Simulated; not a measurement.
# Ga2Pt: equation of state, part 2 of 2

Aim: scale the cell of Ga2Pt up and down at fixed shape and fractional positions, and get the equilibrium volume and bulk modulus with LAPW, PAW and all-electron datasets made for the crystal.

DFT PBEsol; a database cell (COD). «Crystal datasets» are all-electron PAW datasets made for this crystal. The steps go on from the part before.

### 9 Volume × 1.02, PAW

The input, input.yaml:

```yaml
crystal:
  lattice:
    - [0.0, 2.9750734181, 2.9750734181]
    - [2.9750734181, 0.0, 2.9750734181]
    - [2.9750734181, 2.9750734181, 0.0]
  atoms:
    - { symbol: Ga, position: [0.25, 0.25, 0.25] }
    - { symbol: Ga, position: [0.75, 0.75, 0.75] }
    - { symbol: Pt, position: [0.0, 0.0, 0.0] }
kpoints:
  mp_grid: { grid: [12, 12, 12] }
scf:
  occupations: { method: fermi_dirac, width: 0.05 }
hamiltonian:
  xc: pbesol
  pseudopotentials: { kind: paw }
output:
  forces: true
  stress: true
  eigenvalues: true
  efg: { contact_densities: true }
```

The run is started by

```bash
> dft run input.yaml --threads 1 --pin off --max-ram 4096MiB --backend cpu --events-out ev --progress --plain --runs-dir out
```

Output, cut to the lines that bear on the results:

```text
Pt: output.efg is read without spin–orbit coupling, which moves field gradients at and beside such atoms by some per cent and up to a factor of two; PAW files take it under magnetization.noncollinear and magnetization.spin_orbit
[...]
Pseudopotentials: kind: paw
Pseudopotential: Ga, paw, valence charge 13, recommended cutoff 420 eV (normal)
Pseudopotential: Pt, paw, valence charge 18, recommended cutoff 420 eV (normal)
Functional definition: PBEsol
[...]
Crystal: 3 atoms, lattice volume = 52.665 Å³
Basis set: ecut = 420 eV, 965 PW (Γ), exchange–correlation on 60×60×60 points (8 copies of the dense FFT grid, shifted against one another)
Bands: 27, of which v1, the nominal top of the filled ones, is band 22 counted from 1 (21 counted from 0)
Symmetry: 48 space group operations
Space group: Fm-3m (ITA 225), of the structure as read, at distance tolerance 3.7e-5 Å
k-points: 72 of 1728
[...]
  atom   2  Ga    -0.00000000    -0.00000000    -0.00000000
  atom   3  Pt    -0.00000000    -0.00000000     0.00000000
[...]
--- Stress (GPa, compression-positive) ---
       -1.960103      -0.000000       0.000000
        0.000000      -1.960103       0.000000
        0.000000      -0.000000      -1.960103
  P = ⅓ Tr σ = -1.9601 GPa (-19.601 kbar)
--- PAW observables at the nuclei: V_zz in 10²¹ V/m², potentials from the cell's mean, atoms counted from 1 ---
  atom   1  Ga V_zz =    +0.000000   η = 0.0000   by run symmetry: forbidden
            electrostatic potential = -4137.690069 V   contact ρ = 187048.416415 e/Å³
  atom   2  Ga V_zz =    +0.000000   η = 0.0000   by run symmetry: forbidden
            electrostatic potential = -4137.690069 V   contact ρ = 187048.416415 e/Å³
  atom   3  Pt V_zz =    -0.000000   η = 0.0000   by run symmetry: forbidden
            electrostatic potential = -16116.624955 V   contact ρ = 12069518.438838 e/Å³
--- Band table (eV; the first three rows and the last of 72) ---
[... band rows left out ...]
[...]
```

Wall time 7.8 s (1 thread of Intel Xeon Platinum 8488C (Sapphire Rapids), shared host); peak memory 0.51 GiB.

Read from it: pressure -1.96 GPa; no gap.

### 10 Volume × 1.02, crystal datasets

Changes to input.yaml since step 9:

```diff
@@ -15,3 +15,3 @@
   xc: pbesol
-  pseudopotentials: { kind: paw }
+  pseudopotentials: { kind: all_electron, datasets: crystal }
 output:
```

The run is started by

```bash
> dft run input.yaml --threads 1 --pin off --max-ram 4096MiB --backend cpu --events-out ev --progress --plain --runs-dir out
```

Output, cut to the lines that bear on the results:

```text
[...]
Pt: output.efg is read without spin–orbit coupling, which moves field gradients at and beside such atoms by some per cent and up to a factor of two; PAW files take it under magnetization.noncollinear and magnetization.spin_orbit
[...]
[... 1 set-up line as earlier in the session ...]
Pseudopotential: Ga, paw, valence charge 13, recommended cutoff 300 eV (normal), Koelling and Harmon's equation, gaussian nucleus
Pseudopotential: Pt, paw, valence charge 18, recommended cutoff 300 eV (normal), Koelling and Harmon's equation, gaussian nucleus
[... 1 set-up line as earlier in the session ...]
[...]
Crystal: 3 atoms, lattice volume = 52.665 Å³
Basis set: ecut = 300 eV, 609 PW (Γ), exchange–correlation on 48×48×48 points (8 copies of the dense FFT grid, shifted against one another)
Bands: 22, of which v1, the nominal top of the filled ones, is band 18 counted from 1 (17 counted from 0)
[...]
        0.000000      -0.000000      -1.918710
  P = ⅓ Tr σ = -1.9187 GPa (-19.187 kbar)
  It holds what live shells' own plane waves past their cutoff add
--- PAW observables at the nuclei: V_zz in 10²¹ V/m², potentials from the cell's mean, atoms counted from 1 ---
  atom   1  Ga V_zz =    +0.000000   η = 0.0000   by run symmetry: forbidden
            electrostatic potential = -4136.030285 V   contact ρ = 187116.413648 e/Å³
  atom   2  Ga V_zz =    +0.000000   η = 0.0000   by run symmetry: forbidden
            electrostatic potential = -4136.030285 V   contact ρ = 187116.413648 e/Å³
  atom   3  Pt V_zz =    +0.000000   η = 0.0000   by run symmetry: forbidden
            electrostatic potential = -16113.724114 V   contact ρ = 12062384.377971 e/Å³
--- Band table (eV; the first three rows and the last of 72) ---
  k-point 0: bands = ["1.3990", "1.3990", "1.4988", "1.4988", "1.4988", "1.6632", "1.6632", "1.6632", "1.7954", "1.7954", "5.3691", "11.4288", "11.4288", "11.4288", "13.1198", "13.1198", "16.3987", "21.4995", "21.4995", "21.4995"]
[...]
```

It took 36 s on 1 thread of Intel Xeon Platinum 8488C (Sapphire Rapids), shared host; peak memory 0.85 GiB.

In short: pressure -1.92 GPa; no gap.

### 11 Volume × 1.06, LAPW

The input, input.yaml:

```yaml
crystal:
  lattice:
    - [0.0, 3.0134656967, 3.0134656967]
    - [3.0134656967, 0.0, 3.0134656967]
    - [3.0134656967, 3.0134656967, 0.0]
  atoms:
    - { symbol: Ga, position: [0.25, 0.25, 0.25] }
    - { symbol: Ga, position: [0.75, 0.75, 0.75] }
    - { symbol: Pt, position: [0.0, 0.0, 0.0] }
kpoints:
  mp_grid: { grid: [12, 12, 12] }
  band_path:
    path:
      - [0.0, 0.0, 0.0]
      - [0.5, 0.0, 0.5]
      - [0.625, 0.25, 0.625]
      - [0.375, 0.375, 0.75]
      - [0.0, 0.0, 0.0]
      - [0.5, 0.5, 0.5]
      - [0.5, 0.25, 0.75]
      - [0.5, 0.0, 0.5]
    npoints: 5
scf:
  occupations: { method: fermi_dirac, width: 0.05 }
hamiltonian:
  xc: pbesol
  pseudopotentials: { kind: all_electron, lapw: { basis_error: 0.001 } }
output:
  forces: true
  stress: true
  eigenvalues: true
```

The run is started by

```bash
> dft run input.yaml --threads 1 --pin off --max-ram 4096MiB --backend cpu --events-out ev --progress --plain --runs-dir out
```

Output, cut to the lines that bear on the results:

```text
LAPW: plane waves up to 8.780 Å⁻¹, error target 1.0e-3 eV per atom; small_component_spin mean_spin; Ga in spheres of 1.271 Å, 21 of its electrons in bands, Dirac shells []; Pt in spheres of 1.338 Å, 42 of its electrons in bands, Dirac shells []
[...]
[... 4 set-up lines as earlier in the session ...]
[...]
Crystal: 3 atoms, lattice volume = 54.730 Å³
Basis set: ecut = 293.7222171258505 eV, 609 PW (Γ), exchange–correlation at level 2
Bands: 51, of which v1, the nominal top of the filled ones, is band 42 counted from 1 (41 counted from 0)
[... 1 set-up line as earlier in the session ...]
Space group: Fm-3m (ITA 225), of the structure as read, at distance tolerance 3.8e-5 Å
k-points: 72 of 1728
[...]
the basis was enlarged: its passes take 157.2 KiB over the memory plan, 1 of 1 planned eigensolver slots
[...]
SCF iter   8: F=-606539.919442 eV  HF=-606539.919442 eV  |F-HF|=2.33e-9  |Δ(HF+E_count)|=   2.54e-7  Δρ=2.93e-6  dr2=1.96e-9  ethr=3.12e-10  ⟨swp⟩=3.0  Hψ=10679  notcnv=0
[...]
NSCF: frozen V_eff on 36 k-points
SCF converged after 8 iterations
Free energy (F): -606539.919442 eV
[...]
E sigma→0 (E₀):  -606539.914356 eV
Entropy (-TS):   -0.010171 eV (-3.390 meV/atom)
Fermi energy:    15.548671 eV
[...]
--- Forces (eV/Å), atoms counted from 1 ---
  atom   1  Ga     0.00000000     0.00000000    -0.00000000
  atom   2  Ga     0.00000000     0.00000000    -0.00000000
  atom   3  Pt     0.00000000    -0.00000000     0.00000000
[...]
--- Stress (GPa, compression-positive) ---
       -6.042079       0.000000      -0.000000
        0.000000      -6.042079      -0.000000
       -0.000000      -0.000000      -6.042079
  P = ⅓ Tr σ = -6.0421 GPa (-60.421 kbar)
--- Band table (eV; the first three rows and the last of 72) ---
[...]
```

It took 89 s on 1 thread of Intel Xeon Platinum 8488C (Sapphire Rapids), shared host; peak memory 0.72 GiB.

Read from it: pressure -6.04 GPa; no gap.

### 12 Volume × 1.06, PAW

The input, input.yaml:

```yaml
crystal:
  lattice:
    - [0.0, 3.0134656967, 3.0134656967]
    - [3.0134656967, 0.0, 3.0134656967]
    - [3.0134656967, 3.0134656967, 0.0]
  atoms:
    - { symbol: Ga, position: [0.25, 0.25, 0.25] }
    - { symbol: Ga, position: [0.75, 0.75, 0.75] }
    - { symbol: Pt, position: [0.0, 0.0, 0.0] }
kpoints:
  mp_grid: { grid: [12, 12, 12] }
scf:
  occupations: { method: fermi_dirac, width: 0.05 }
hamiltonian:
  xc: pbesol
  pseudopotentials: { kind: paw }
output:
  forces: true
  stress: true
  eigenvalues: true
  efg: { contact_densities: true }
  write_density: true
  write_potential: true
  elf: true
  volumetric_format: npy
```

The run is started by

```bash
> dft run input.yaml --threads 1 --pin off --max-ram 4096MiB --backend cpu --events-out ev --progress --plain --runs-dir out
```

Output, cut to the lines that bear on the results:

```text
Pt: output.efg is read without spin–orbit coupling, which moves field gradients at and beside such atoms by some per cent and up to a factor of two; PAW files take it under magnetization.noncollinear and magnetization.spin_orbit
[...]
[... 4 set-up lines as earlier in the session ...]
[...]
Crystal: 3 atoms, lattice volume = 54.730 Å³
Basis set: ecut = 420 eV, 1067 PW (Γ), exchange–correlation on 60×60×60 points (8 copies of the dense FFT grid, shifted against one another)
Bands: 27, of which v1, the nominal top of the filled ones, is band 22 counted from 1 (21 counted from 0)
[... 2 set-up lines as earlier in the session ...]
k-points: 72 of 1728
[...]
  atom   2  Ga     0.00000000    -0.00000000    -0.00000000
  atom   3  Pt    -0.00000000     0.00000000    -0.00000000
[...]
--- Stress (GPa, compression-positive) ---
       -6.078836      -0.000000      -0.000000
       -0.000000      -6.078836      -0.000000
       -0.000000      -0.000000      -6.078836
  P = ⅓ Tr σ = -6.0788 GPa (-60.788 kbar)
--- PAW observables at the nuclei: V_zz in 10²¹ V/m², potentials from the cell's mean, atoms counted from 1 ---
  atom   1  Ga V_zz =    -0.000000   η = 0.0000   by run symmetry: forbidden
            electrostatic potential = -4136.904454 V   contact ρ = 187050.030237 e/Å³
  atom   2  Ga V_zz =    -0.000000   η = 0.0000   by run symmetry: forbidden
            electrostatic potential = -4136.904454 V   contact ρ = 187050.030237 e/Å³
  atom   3  Pt V_zz =    -0.000000   η = 0.0000   by run symmetry: forbidden
            electrostatic potential = -16115.875001 V   contact ρ = 12069502.297311 e/Å³
--- Band table (eV; the first three rows and the last of 72) ---
[... band rows left out ...]
[...]
```

Wall time 11 s (1 thread of Intel Xeon Platinum 8488C (Sapphire Rapids), shared host); peak memory 0.53 GiB.

Result: pressure -6.08 GPa; no gap.

### 13 Volume × 1.06, crystal datasets

Changes to input.yaml since step 12:

```diff
@@ -15,3 +15,3 @@
   xc: pbesol
-  pseudopotentials: { kind: paw }
+  pseudopotentials: { kind: all_electron, datasets: crystal }
 output:
@@ -21,5 +21 @@
   efg: { contact_densities: true }
-  write_density: true
-  write_potential: true
-  elf: true
-  volumetric_format: npy
```

The run is started by

```bash
> dft run input.yaml --threads 1 --pin off --max-ram 4096MiB --backend cpu --events-out ev --progress --plain --runs-dir out
```

Output, cut to the lines that bear on the results:

```text
[...]
Pt: output.efg is read without spin–orbit coupling, which moves field gradients at and beside such atoms by some per cent and up to a factor of two; PAW files take it under magnetization.noncollinear and magnetization.spin_orbit
[...]
[... 1 set-up line as earlier in the session ...]
Pseudopotential: Ga, paw, valence charge 13, recommended cutoff 280 eV (normal), Koelling and Harmon's equation, gaussian nucleus
Pseudopotential: Pt, paw, valence charge 18, recommended cutoff 280 eV (normal), Koelling and Harmon's equation, gaussian nucleus
[... 1 set-up line as earlier in the session ...]
[...]
Crystal: 3 atoms, lattice volume = 54.730 Å³
Basis set: ecut = 280 eV, 561 PW (Γ), exchange–correlation on 48×48×48 points (8 copies of the dense FFT grid, shifted against one another)
Bands: 22, of which v1, the nominal top of the filled ones, is band 18 counted from 1 (17 counted from 0)
[...]
        0.000000       0.000000      -6.043686
  P = ⅓ Tr σ = -6.0437 GPa (-60.437 kbar)
  It holds what live shells' own plane waves past their cutoff add
--- PAW observables at the nuclei: V_zz in 10²¹ V/m², potentials from the cell's mean, atoms counted from 1 ---
  atom   1  Ga V_zz =    +0.000000   η = 0.0000   by run symmetry: forbidden
            electrostatic potential = -4135.246838 V   contact ρ = 187118.026562 e/Å³
  atom   2  Ga V_zz =    -0.000000   η = 0.0000   by run symmetry: forbidden
            electrostatic potential = -4135.246838 V   contact ρ = 187118.026562 e/Å³
  atom   3  Pt V_zz =    -0.000000   η = 0.0000   by run symmetry: forbidden
            electrostatic potential = -16112.997593 V   contact ρ = 12062368.394497 e/Å³
--- Band table (eV; the first three rows and the last of 72) ---
  k-point 0: bands = ["0.6611", "0.6611", "0.7494", "0.7494", "0.7494", "0.8984", "0.8984", "0.8984", "1.0168", "1.0168", "4.8808", "10.8456", "10.8456", "10.8456", "12.4536", "12.4536", "15.4013", "20.5187", "20.5187", "20.5187"]
[...]
```

It took 37 s on 1 thread of Intel Xeon Platinum 8488C (Sapphire Rapids), shared host; peak memory 0.82 GiB.

This run gives: pressure -6.04 GPa; no gap.

### 14 The equation of state

| method | volume (Å³/atom) | F above the lowest (meV/atom) | pressure (GPa) |
| --- | --- | --- | --- |
| LAPW | 16.522 | 13.9 | 6.78 |
| LAPW | 17.039 | 0.0 | 2.02 |
| LAPW | 17.555 | 0.0 | -1.92 |
| LAPW | 18.243 | 17.6 | -6.04 |
| PAW | 16.522 | 13.8 | 6.73 |
| PAW | 17.039 | 0.0 | 1.98 |
| PAW | 17.555 | 0.2 | -1.96 |
| PAW | 18.243 | 17.9 | -6.08 |
| crystal datasets | 16.522 | – | 6.78 |
| crystal datasets | 17.039 | – | 2.02 |
| crystal datasets | 17.555 | – | -1.92 |
| crystal datasets | 18.243 | – | -6.04 |

### 15 Results

This closing draws on all 2 parts.

```
                                  quantity           value
                 equilibrium volume (LAPW)  17.291 Å³/atom
                       bulk modulus (LAPW)         131 GPa
            its pressure derivative (LAPW)             5.6
                  equilibrium volume (PAW)  17.285 Å³/atom
                        bulk modulus (PAW)         131 GPa
             its pressure derivative (PAW)             5.6
     equilibrium volume (crystal datasets)  17.291 Å³/atom
           bulk modulus (crystal datasets)         131 GPa
its pressure derivative (crystal datasets)             5.6
```

A third-order Birch-Murnaghan fit to the LAPW pressures puts zero pressure at 17.29 Å³/atom, +0.5 % from the given cell, with a bulk modulus of 131 GPa. PAW's volume lies -0.03 % and its modulus less than 0.1 % from LAPW's. No thermal or zero-point expansion is included. Spin-orbit coupling is left out, though the cell holds Pt; in elements this heavy it can shift bands and gaps by tenths of an eV.
